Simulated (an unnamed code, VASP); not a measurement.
## BaO in VASP and in the unnamed code

```
Ba O
1.0
     3.81863    0.00000    0.00000
    -1.90932    3.30703    0.00000
     0.00000    0.00000    6.65420
Ba O
2 2
Direct
  0.33333 0.66667 0.25000
  0.66667 0.33333 0.75000
  0.00000 0.00000 0.50000
  0.00000 0.00000 0.00000
```

The cell comes from a database or a generator and needn't be the stable form of this composition.

Alike in both runs: task relaxation of cell and atoms; functional PBE; k mesh 9 × 9 × 4; occupations gaussian, width 0.02 eV; no spin polarisation.

|  | VASP | unnamed code |
| --- | --- | --- |
| version | VASP 6.6.1 | unnamed code |
| potentials or method | VASP PAW PBE potentials, release 64 (Ba_sv, O) | scalar-relativistic, plane waves, PAW |
| plane-wave cutoff (eV) | 600 | 420 |
| valence electrons in the cell | 32 | 32 |

VASP gave:

- gap on the k mesh at the Fermi level, each at its own relaxed structure (eV): 2.41
- relaxed volume (Å³/atom): 21.40
- relaxed cell length with the largest relative difference (Å): 3.845
- energy change over the relaxation (meV/atom): -2

Q: Estimate the unnamed code's values.

A: gap on the k mesh at the Fermi level, each at its own relaxed structure (eV): 2.56; relaxed volume (Å³/atom): 20.91; relaxed cell length with the largest relative difference (Å): 3.813; energy change over the relaxation (meV/atom): 0.

Caveats: spin-orbit coupling is left out, which moves the levels of the heavy elements; an odd mesh through Γ misses points on the zone boundary, where band edges often lie. PBE gaps usually lie below the measured ones, often by a third to a half.

Run times:

- unnamed code: 13 s of wall time on 1 thread of an Arm Neoverse V2, started by `dft run input.yaml --threads 1 --pin off --max-ram 2560MiB --backend cpu --events-out ev --progress --plain --runs-dir out`.

Each time is that of a single run on a shared host, so it is rough. The unnamed code's time covers its whole relaxation, of 4 steps. The unnamed code was a development build.
